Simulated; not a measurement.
Choice of functional: InTe

```yaml
crystal:
  lattice:
    - [3.61000, 0.00000, 0.00000]
    - [0.00000, 3.61000, 0.00000]
    - [0.00000, 0.00000, 3.61000]
  atoms:
    - { symbol: In, position: [0.00000, 0.00000, 0.00000] }
    - { symbol: Te, position: [0.50000, 0.50000, 0.50000] }
```

Atom numbers follow the list: In1, Te2.

The geometry is COD entry 1537671, unchecked; take it as a test cell.

Spin–orbit coupling is left out, though it moves levels of the heavy atoms by tenths of an eV or more.

One fixed cell is solved with several functionals by all-electron LAPW, scalar-relativistically. A positive pressure means that the functional wants a larger cell.

Sampling and basis: a Γ-centred 10×10×10 k mesh, Fermi–Dirac smearing of 0.05 eV, basis error target 1 meV/atom, no spin polarisation.

```json
{"setting": "PBE", "P (GPa)": "14.01", "lowest level at Γ above −25 eV, from the valence-band top or, without a gap, the Fermi level (eV)": "-14.71"}
{"setting": "LDA", "P (GPa)": "?", "lowest level at Γ above −25 eV, from the valence-band top or, without a gap, the Fermi level (eV)": "-14.58"}
{"setting": "PBEsol", "P (GPa)": "9.99", "lowest level at Γ above −25 eV, from the valence-band top or, without a gap, the Fermi level (eV)": "-14.61"}
{"setting": "r²SCAN", "P (GPa)": "?", "lowest level at Γ above −25 eV, from the valence-band top or, without a gap, the Fermi level (eV)": "-15.44"}
```

**Question.** Fill in "P (GPa)" for the row "r²SCAN".

**Answer.** 13.58.

**Question.** Fill in "P (GPa)" for the row "LDA".

**Answer.** 8.22.

Time and hardware: 4 timed runs behind this (inputs of 2 atoms) needed 22 to 30 s of wall time each, on one thread of Arm Neoverse V1 or Intel Xeon Platinum 8375C (Ice Lake). Launch command: `dft run input.yaml --threads 1 --pin off --max-ram 2048MiB --backend cpu --events-out ev --progress --plain --runs-dir out`. The hosts were shared with other jobs. The program was a development build.
